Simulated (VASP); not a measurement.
## A VASP 6.6.1 single-point calculation on TlBr

INCAR

```
NBANDS = 9
NSW = 0
ENCUT = 520
ISIF = 2
SIGMA = 0.02
GGA = PE
IBRION = -1
LWAVE = .FALSE.
PREC = Accurate
EDIFF = 1E-7
ISMEAR = -1
NELM = 69
LASPH = .TRUE.
LCHARG = .FALSE.
LREAL = .FALSE.
```

KPOINTS

```
KPOINTS created by Atomic Simulation Environment
0
Gamma
6 6 6
0 0 0
```

POSCAR

```
Tl Br
 1.0000000000000000
     0.0000000000000000    3.3683841599000002    3.3683841599000002
     3.3683841599000002    0.0000000000000000    3.3683841599000002
     3.3683841599000002    3.3683841599000002    0.0000000000000000
 Tl  Br
   1   1
Cartesian
  0.0000000000000000  0.0000000000000000  0.0000000000000000
  3.3683841599000002  3.3683841599000002  3.3683841599000002
```

The recommended PBE PAW datasets give the neutral cell 20 valence electrons.

Command

```
mpirun -np 1 vasp_std
```

Standard output (part)

```
POSCAR found type information on POSCAR TlBr
 POSCAR found :  2 types and       2 ions
 LDA part: xc-table for (Slater+PW92), standard interpolation
|     EEEEEEE  RRRRRR   RRRRRR   OOOOOOO  RRRRRR      ###     ###     ###     |
|     E        R     R  R     R  O     O  R     R     ###     ###     ###     |
|     E        R     R  R     R  O     O  R     R     ###     ###     ###     |
|     EEEEE    RRRRRR   RRRRRR   O     O  RRRRRR       #       #       #      |
|     E        R    R   R    R   O     O  R    R      ###     ###     ###     |
|     EEEEEEE  R     R  R     R  OOOOOOO  R     R     ###     ###     ###     |
|     The number of bands is not sufficient to hold all electrons. I am       |
|     sorry, but this calculation does not make sense. If you want to         |
|     calculate only selected states, you need to set either EFERMI or        |
|     EREF. EREF specifies around which energy states are supposed to be      |
|     calculated.                                                             |
|     I found NBANDS = 9, NELECT = 20.                                        |
|       ---->  I REFUSE TO CONTINUE WITH THIS SICK JOB ... BYE!!! <----       |
```

VASP stopped before the first electronic step.

The fault: too few bands.

The run took about 0.8 s on one core of a shared host (Intel Xeon Platinum 8488C).
